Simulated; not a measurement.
BaO under changes of volume

One of the cells (20.797 Å³/atom); the others are scaled copies at fixed shape and fractional positions:

```
Ba O
1.0
     0.00000    2.75000    2.75000
     2.75000    0.00000    2.75000
     2.75000    2.75000    0.00000
Ba O
1 1
Direct
  0.00000 0.00000 0.00000
  0.50000 0.50000 0.50000
```

```yaml
Program: an electronic-structure code
Functional: PBE
Potentials_or_basis: built-in PAW
Cutoff: "420 eV (not typed: the program's choice for these potentials)"
k_mesh: 8 × 8 × 8
Occupations: fermi-dirac, width 0.05 eV
Spin: no spin polarisation
```

```csv
volume (Å³/atom),energy over the lowest point (meV/atom),pressure (GPa),gap on the mesh (eV)
19.549,52.86,8.9,1.73
19.965,32.62,6.7,1.81
20.381,17.77,4.8,1.89
20.797,7.73,3.0,1.97
21.213,1.95,1.5,2.04
21.629,0.00,0.0,2.10
22.045,?,?,?
```

Q: What does the run at 22.045 Å³/atom give?

A: Energy over the lowest point 1.58 meV/atom; pressure -1.2 GPa; gap on the mesh 2.16 eV.

Worked out: A Birch-Murnaghan fit of order 3 (a polynomial in V^(-2/3)) to the other rows has its minimum at 21.65 Å³/atom, just outside them, with B0 = V·E''(V) = 68 GPa and B' = 5.0. It gives 1.44 meV/atom at 22.045 Å³/atom, against the run's 1.58, and -dE/dV = -1.2 GPa, against -1.2. A straight line through the other rows of the gap, of slope 3.7 eV per unit of ln V (its deformation potential), extrapolates to 2.18 eV, against the run's 2.16.

Energies are extrapolated to zero smearing.

Caveats: spin-orbit coupling is left out, which moves the levels of the heavy elements.

A mesh can miss the band edges.

Run times: 7 timed runs behind this (PBE single point; inputs of 2 atoms) needed 0.86 to 1.6 s of wall time each (median 1.3 s), on one thread of Intel Xeon at 2.3 GHz. Launch command: `dft run input.yaml --threads 1 --pin off --max-ram 3584MiB --backend cpu --events-out ev --progress --plain --runs-dir out`. The hosts were shared, so the times are rough. The program was a development build.
